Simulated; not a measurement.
## TiRu: electron density at the nuclei under pressure

```yaml
crystal:
  lattice:
    - [3.06700, 0.00000, 0.00000]
    - [0.00000, 3.06700, 0.00000]
    - [0.00000, 0.00000, 3.06700]
  atoms:
    - { symbol: Ti, position: [0.50000, 0.50000, 0.50000] }
    - { symbol: Ru, position: [0.00000, 0.00000, 0.00000] }
```

Atom numbers follow the list: Ti1, Ru2.

The geometry is COD entry 1527977, unchecked; take it as a test cell.

Method: DFT, PBEsol, all-electron PAW with datasets made for the crystal, scalar-relativistic.

Numerical set-up: a Γ-centred 12×12×12 k mesh, Fermi–Dirac smearing of 0.05 eV, cutoff 320 eV (chosen by the program for this cell), no spin polarisation.

The contact density is the mean electron density over the nuclear volume; its changes set Mössbauer isomer shifts. Changes below are taken from the unscaled cell, where it is 56693.4 e/Å³ at Ti1, 718411 e/Å³ at Ru2.

Volumes at which the program chose other datasets or cutoffs are left out.

```
V/V(cell)  P (GPa)  Δρ(0) Ti1 (e/Å³)  Δρ(0) Ru2 (e/Å³)
   0.9600      4.9              0.59                 ?
   0.9900     -2.4                 ?                 ?
   1.0000     -4.6              0.00              0.00
```

(1) What belongs in the row "0.9600", column "Δρ(0) Ru2 (e/Å³)"?

(2) What belongs in the row "0.9900", column "Δρ(0) Ru2 (e/Å³)"?

(3) What belongs in the row "0.9900", column "Δρ(0) Ti1 (e/Å³)"?

The datasets are made afresh for each cell, so very small changes are uncertain.

## Answers

(1) 3.23.

(2) 0.79.

(3) 0.14.

Time and hardware: 3 timed runs behind this (inputs of 2 atoms) took 10 to 14 s of wall time each, on one thread of Arm Neoverse V2. Launch command: `dft run input.yaml --threads 1 --pin off --max-ram 3072MiB --backend cpu --events-out ev --progress --plain --runs-dir out`. The hosts were shared, and the program was a development build.
